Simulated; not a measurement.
**What moves the pressure of C?**

```
CELL_PARAMETERS angstrom
1.22803 0.70900 3.34701
-1.22803 0.70900 3.34701
0.00000 -1.41800 3.34701
ATOMIC_POSITIONS crystal
C 0.16400 0.16400 0.16400
C 0.83600 0.83600 0.83600
```

Atom numbers follow the list: C1, C2.

The cell is COD entry 1200018, as deposited and not checked against the literature; nothing was relaxed. It is an old determination, and later ones may differ.

These are results of DFT, PBE, all-electron LAPW, scalar-relativistic, not measurements.

Settings: a Γ-centred 17×17×17 k mesh, Fermi–Dirac smearing of 0.03 eV, basis error target 0.5 meV/atom, no spin polarisation.

In this reference run the pressure is 4.3 GPa (positive in compression). Each change below is made alone, on the same k mesh, with fractional coordinates held unless an atom is moved; x, y and z are the Cartesian axes.

Order the changes by the shift of the pressure, most negative first.
A. functional pbesol
B. volume scaled by 0.975
C. volume scaled by 1.025
D. no relativity
E. functional lda
F. functional r2scan

E (-8.3 GPa), C (-6.8 GPa), F (-4.3 GPa), A (-3.1 GPa), D (+0.2 GPa), B (+7.7 GPa).

Time and hardware: 7 timed runs behind this (inputs of 2 atoms) needed 25 to 68 s of wall time each (median 27 s), on one thread (processor not recorded). The program was a development build.
